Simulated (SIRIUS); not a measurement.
SnS, 4 atoms in the cell. It takes space group Cmcm (No. 63, orthorhombic). The conventional cell has a = 4.148 Å, b = 11.480 Å, c = 4.177 Å, α = 90.00°, β = 90.00°, γ = 90.00°. Sn (site symmetry m2m) is surrounded by 5 S at 2.63 to 2.96 Å. S (site symmetry m2m) is surrounded by 5 Sn at 2.63 to 2.96 Å. Measurements of this composition are mostly on another form, of space group No. 62.

* Program: SIRIUS 7.10.0
* Task: single point
* Functional: LDA
* Potentials or basis: PseudoDojo 0.4.1 PBE standard (scalar relativistic)
* Cutoff: 983 eV
* Density cutoff: 3932 eV
* k mesh: 3 × 3 × 3
* Occupations: fermi-dirac, width 0.05 eV
* Spin: no spin polarisation
* Libxc names: ["XC_LDA_X", "XC_LDA_C_PW"]
* Energy tol: 1e-08 Ha
* Density tol: 1e-06
* Mixer: anderson
* Mixing beta: 0.7
* Max scf: 100
* Radial cutoff for the potentials' integrals: 6.5 bohr

Potentials or basis: PseudoDojo 0.4.1 PBE standard (scalar relativistic).

Command:

```bash
$ upf_to_json Sn.upf
$ upf_to_json S.upf
$ OMP_NUM_THREADS=1 sirius.scf --input=sirius.json --output=out.json --task=0
```

Hardware: 1 thread of Arm Neoverse V1, with other jobs on the host.

Q: How long does it take, and how much memory?

A: Run time: 60 s on 1 thread of Arm Neoverse V1, with other jobs on the host, peak memory 0.42 GiB. Counts: scf iterations 11, k points 8, plane waves 6967, bands 29.
